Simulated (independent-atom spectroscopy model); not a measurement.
RbAlH₈N₄: core-loss edges

Material: RbAlH₈N₄, density 2.12 g/cm³ (from a DFT-relaxed cell). Calculated core-loss signals from Born partial cross sections, each subshell integrated from its own tabulated edge; fine structure, white lines and giant resonances are missing. Listed are K, p, d and f edges from 35 to 3200 eV; where a pair is split by more than 0.35 of the window only the lower edge is given, and overlap of windows is ignored.

Input settings:

```yaml
task: "eels"
elements: ["Rb", "Al", "H", "N"]
counts: [1, 1, 8, 4]
density: 2.12   # g/cm^3
beam_energy: 200   # keV
collection_angle: 10   # mrad
window: 50   # eV
```

Conditions: 200 keV beam, collection semi-angle 10 mrad, window 50 eV.

```csv
edge (eV),assignment,relative intensity,cross section (b)
72,"Al L2,3",100.0,81700
112,"Rb M4,5",30.7,25100
239,"Rb M2,3",3.9,3220
402,N K,7.1,1450
1559,Al K,0.057,46.6
1804,Rb L3,0.090,73.6
```

Q: How do the shares of the listed intensity compare with the atomic fractions?

A: Al: 70.5 % of the intensity, 7.1 % of the atoms; Rb: 24.5 % of the intensity, 7.1 % of the atoms; N: 5.0 % of the intensity, 28.6 % of the atoms. Partial cross sections fall steeply with edge energy. No peak is listed for H (not excited, outside the range or under the cut).
